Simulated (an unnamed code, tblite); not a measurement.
## A script for LaNbO4 (GFN2-xTB)

These are simulated results from tblite 0.8.0, not measurements. The cell began as a measured structure and was relaxed with r2SCAN in plane waves (unnamed code). All runs are without spin polarisation.

The symmetry is I4_1/a (No. 88, tetragonal); a = 5.406 Å, c = 11.624 Å in the conventional setting, 14.16 Å³ an atom. La is surrounded by 8 O at 2.51 Å; Nb is surrounded by 4 O at 1.87 Å; O is surrounded by 1 Nb at 1.87 Å and 2 La at 2.51 Å.

tblite solves periodic systems at the zone centre alone, so the script builds a cluster of 2×2×1 conventional cells (96 atoms), which folds in a coarse mesh of k points.

run.py reads:

```python
import json
from ase import Atoms
from ase.build import make_supercell
from ase.units import Bohr, GPa, Hartree
from tblite.interface import Calculator

atoms = Atoms(['La', 'La', 'Nb', 'Nb', 'O', 'O', 'O', 'O', 'O', 'O', 'O', 'O'],
              cell=[[-2.70312204, 2.70312204, 5.81224142], [2.70312204, -2.70312204, 5.81224142], [2.70312204, 2.70312204, -5.81224142]],
              scaled_positions=[[0.5, 0.5, 0.0], [0.25, 0.75, 0.5], [0.0, 0.0, 0.0], [0.75, 0.25, 0.5], [0.246900195, 0.329217381, 0.404244475], [0.079217381, 0.174972906, 0.582317186], [0.924972906, 0.84265572, 0.595755525], [0.59265572, 0.496900195, 0.417682814], [0.503099805, 0.920782619, 0.095755525], [0.670782619, 0.075027094, 0.917682814], [0.825027094, 0.40734428, 0.904244475], [0.15734428, 0.753099805, 0.082317186]],
              pbc=True)
cluster = make_supercell(atoms, [[0, 2, 2], [2, 0, 2], [1, 1, 0]])
calc = Calculator('GFN2-xTB', cluster.numbers, cluster.positions / Bohr, lattice=cluster.cell[:] / Bohr, periodic=cluster.pbc)
calc.set('temperature', 0.02 / Hartree)
calc.set('max-iter', 150)
res = calc.singlepoint()
levels = res.get('orbital-energies') * Hartree
nv = round(res.get('orbital-occupations').sum() / 2)
cells = len(cluster) // len(atoms)
out = {'energy_per_cell': res.get('energy') * Hartree / cells, 'homo': levels[nv - 1], 'lumo': levels[nv],
       'stress': (-res.get('virial') * Hartree / cluster.get_volume() / GPa).tolist(), 'charges': res.get('charges')[:len(atoms)].tolist(), 'electrons': 2 * nv / cells}
json.dump(out, open('results.json', 'w'))
for key, value in out.items():
    print(key, value)
```

Command: `python run.py`.

What it printed:

```
------------------------------------------------------------
  cycle        total energy    energy error   density error
------------------------------------------------------------
      1     -249.8764961413  -2.5039156E+02   6.6432205E-01
      2      1341.182259086   1.5910588E+03   3.8617349E+00
      3     -223.9298165212  -1.5651121E+03   5.1113935E-01
      4      217.2982997690   4.4122812E+02   1.3537945E+00
      5     -308.9873421052  -5.2628564E+02   3.4730665E-01
      6     -312.1329808539  -3.1456387E+00   1.4936861E-01
      7     -311.9138508090   2.1913004E-01   1.5677655E-01
      8     -311.7961368037   1.1771401E-01   1.6099252E-01
      9     -312.0595664054  -2.6342960E-01   1.4949312E-01
     10     -310.8198852253   1.2396812E+00   1.5456050E-01
     11     -312.1842100751  -1.3643248E+00   1.2663771E-01
     12     -313.4772964967  -1.2930864E+00   5.9691255E-02
     13     -313.5311969549  -5.3900458E-02   4.2753751E-02
     14     -313.5472893591  -1.6092404E-02   3.7178306E-02
     15     -313.5787891020  -3.1499743E-02   2.6768674E-02
     16     -313.5813281778  -2.5390758E-03   2.4836003E-02
     17     -313.5902195569  -8.8913791E-03   2.0659984E-02
     18     -313.5892330609   9.8649600E-04   2.1145340E-02
     19     -313.5843598897   4.8731712E-03   2.1039161E-02
     20     -313.5952810124  -1.0921123E-02   1.5796075E-02
     21     -313.5981906620  -2.9096496E-03   1.3133866E-02
     22     -313.6002938271  -2.1031651E-03   1.1740244E-02
     23     -313.6000983678   1.9545929E-04   1.1575241E-02
     24     -313.5995460610   5.5230683E-04   8.5121183E-03
     25     -313.6032968360  -3.7507750E-03   6.4423991E-03
     26     -313.6032481933   4.8642770E-05   6.4840618E-03
     27     -313.6016903921   1.5578012E-03   8.0410151E-03
     28     -313.5995539474   2.1364447E-03   1.0190674E-02
     29     -313.5975254799   2.0284675E-03   1.1564095E-02
     30     -313.5980833100  -5.5783009E-04   1.1289839E-02
     31     -313.5971421137   9.4119624E-04   1.1957419E-02
     32     -313.5942503328   2.8917809E-03   1.3789141E-02
     33     -313.5965980344  -2.3477015E-03   1.2302800E-02
     34     -313.5968476333  -2.4959892E-04   1.2139290E-02
     35     -313.5960712759   7.7635741E-04   1.2636349E-02
     36     -313.6003023214  -4.2310455E-03   9.3675169E-03
     37     -313.6038972859  -3.5949645E-03   5.4304789E-03
     38     -313.6041125450  -2.1525915E-04   5.1307906E-03
     39     -313.6049986278  -8.8608282E-04   3.4441496E-03
     40     -313.6053685394  -3.6991159E-04   1.9845777E-03
     41     -313.6055259276  -1.5738818E-04   1.2971399E-03
     42     -313.6055266807  -7.5307270E-07   1.2922416E-03
     43     -313.6055298882  -3.2075113E-06   1.0255038E-03
     44     -313.6055664196  -3.6531375E-05   5.8651470E-04
     45     -313.6055667767  -3.5716562E-07   5.8068896E-04
     46     -313.6055662954   4.8130073E-07   5.9277159E-04
     47     -313.6055687667  -2.4713204E-06   5.1272942E-04
     48     -313.6055698789  -1.1121143E-06   4.5665394E-04
     49     -313.6055705364  -6.5753704E-07   3.7556834E-04
     50     -313.6055700715   4.6488731E-07   3.8006017E-04
     51     -313.6055696922   3.7934103E-07   3.9665815E-04
     52     -313.6055706928  -1.0005980E-06   3.5584379E-04
     53     -313.6055711738  -4.8105750E-07   3.2921391E-04
     54     -313.6055692685   1.9053465E-06   3.7468415E-04
     55     -313.6055672185   2.0500112E-06   3.9128425E-04
     56     -313.6055716775  -4.4590531E-06   3.0009522E-04
     57     -313.6055696190   2.0584832E-06   3.6323114E-04
     58     -313.6055743579  -4.7388338E-06   2.2249440E-04
     59     -313.6055745790  -2.2114449E-07   2.1406018E-04
     60     -313.6055761851  -1.6060892E-06   1.4366717E-04
     61     -313.6055763900  -2.0490108E-07   1.3223794E-04
     62     -313.6055766059  -2.1594047E-07   1.1821483E-04
     63     -313.6055769656  -3.5965593E-07   9.2612449E-05
     64     -313.6055769394   2.6252224E-08   9.3436427E-05
     65     -313.6055769885  -4.9176606E-08   9.1131108E-05
     66     -313.6055770570  -6.8516613E-08   8.7128770E-05
     67     -313.6055769513   1.0577008E-07   9.5615295E-05
     68     -313.6055768854   6.5862764E-08   1.0445614E-04
     69     -313.6055771395  -2.5407138E-07   8.4212165E-05
     70     -313.6055771014   3.8067753E-08   8.7608881E-05
     71     -313.6055773175  -2.1604063E-07   6.5091713E-05
     72     -313.6055774450  -1.2751832E-07   4.8119762E-05
     73     -313.6055774750  -3.0012416E-08   4.3980174E-05
     74     -313.6055774796  -4.6011905E-09   3.4256900E-05
     75     -313.6055775110  -3.1369098E-08   2.6369651E-05
     76     -313.6055775026   8.3639407E-09   2.8158490E-05
     77     -313.6055775229  -2.0326297E-08   2.5443217E-05
     78     -313.6055775242  -1.2658461E-09   2.5156678E-05
     79     -313.6055775431  -1.8958985E-08   2.0594353E-05
     80     -313.6055775467  -3.5562380E-09   1.7152666E-05
------------------------------------------------------------

energy_per_cell -1066.7053037522398
homo -13.29335339363795
lumo -12.202571630378683
stress [[1.7547428487290289, 1.587075799998634e-06, -7.049144142576096e-06], [1.5870757993730092e-06, 1.754739090512243, -3.002770113632496e-06], [-7.049144142859541e-06, -3.0027701135064137e-06, 4.0730732488597745]]
charges [0.9869022360315193, 0.9869086231114074, 0.7558001571786119, 0.7558315329301024, -0.43568959883194225, -0.4356976072642895, -0.4356922863193573, -0.4356913198157022, -0.4356968983377312, -0.435684806297173, -0.43569076335077095, -0.43568740863068567]
electrons 64.0
```

The cycle table is in hartree for the whole cluster, and the lines after it are in eV (the energy for one cell). The printed stress is in GPa and positive in compression, and the pressure is its mean diagonal.

GFN2-xTB gives a gap of 1.09 eV. On the same cell, plane-wave PBE (unnamed code, 6×6×6 k points and the special points) gives a gap of 4.20 eV and r2SCAN a gap of 4.67 eV; on shared hosts these took about 23 and 55 core-seconds on the 12-atom cell. Spin-orbit coupling, left out in all these runs, can cut or reorder the gap by tenths of an eV, up to about 1 eV with Pb or Bi. xTB was fitted to molecules, so gaps, charges and pressures of solids can be far off, and the gap also depends on the size of the cluster.

The same script was run on cells scaled at fixed shape and fractional coordinates:

```
volume (Å³/atom)  energy (meV/atom)  pressure (GPa, positive in compression)  gap (eV)
           12.46               35.4                                     3.46      1.11
           13.31               16.6                                     3.50      1.11
           14.16                0.0                                     2.53      1.09
           15.01               -8.9                                     0.69      0.77
           15.86               -6.9                                    -1.55      0.45
```

A Birch-Murnaghan fit puts the minimum at 15.29 Å³/atom, 8.0 % above the given cell, with a bulk modulus of 38 GPa at fixed shape.

xTB was fitted mostly to molecules, and a small cluster samples few k points, so gaps, pressures and kinks along a curve can be far from a solid's.

Spin-orbit coupling is left out.
